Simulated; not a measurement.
**BaSn5 under changes of volume**

One of the cells (30.636 Å³/atom); the others are scaled copies at fixed shape and fractional positions:

```
Ba Sn
1.0
     5.38735    0.00000    0.00000
    -2.69367    4.66558    0.00000
     0.00000    0.00000    7.31306
Ba Sn
1 5
Direct
  0.00000 0.00000 0.50000
  0.33333 0.66667 0.79599
  0.33333 0.66667 0.20401
  0.66667 0.33333 0.20401
  0.00000 0.00000 0.00000
  0.66667 0.33333 0.79599
```

The cell is a database's computed one.

| Property | Result |
| --- | --- |
| Program | unnamed code |
| Functional | PBEsol |
| Potentials or basis | built-in PAW |
| Cutoff | 420 eV (not typed: the program's choice for these potentials) |
| k mesh | 6 × 6 × 4 |
| Occupations | fermi-dirac, width 0.05 eV |
| Spin | no spin polarisation |

```tsv
volume (Å³/atom)	energy over the lowest point (meV/atom)	pressure (GPa)	largest force (eV/Å)
28.798	2.01	1.1	0.102
29.410	0.00	0.0	0.033
30.023	1.80	-0.9	0.029
30.636	?	?	?
31.248	15.24	-2.5	0.138
31.861	26.19	-3.2	0.187
32.474	39.55	-3.8	0.231
```

What does the run at 30.636 Å³/atom give?

Energy over the lowest point 7.00 meV/atom; pressure -1.8 GPa; largest force 0.086 eV/Å.

Worked out: A Birch-Murnaghan fit of order 3 (a polynomial in V^(-2/3)) to the other rows has its minimum at 29.42 Å³/atom with B0 = V·E''(V) = 48 GPa and B' = 4.5 at fixed shape and positions, which overstates the stiffness. It gives 7.01 meV/atom at 30.636 Å³/atom, against the run's 7.00, and -dE/dV = -1.8 GPa, against -1.8.

Energies are extrapolated to zero smearing.

Caveats: the PAW data sets come from PBE, with cores solved anew for the run's functional, which leaves a small shift of forces and pressure.

Cost: 7 timed runs behind this (PBEsol single point; inputs of 6 atoms) needed 6.7 to 7.6 s of wall time each (median 7.2 s), on one thread of Intel Xeon at 2.3 GHz. Launch command: `dft run input.yaml --threads 1 --pin off --max-ram 3584MiB --backend cpu --events-out ev --progress --plain --runs-dir out`. The hosts were shared, so the times are rough. The program was a development build.
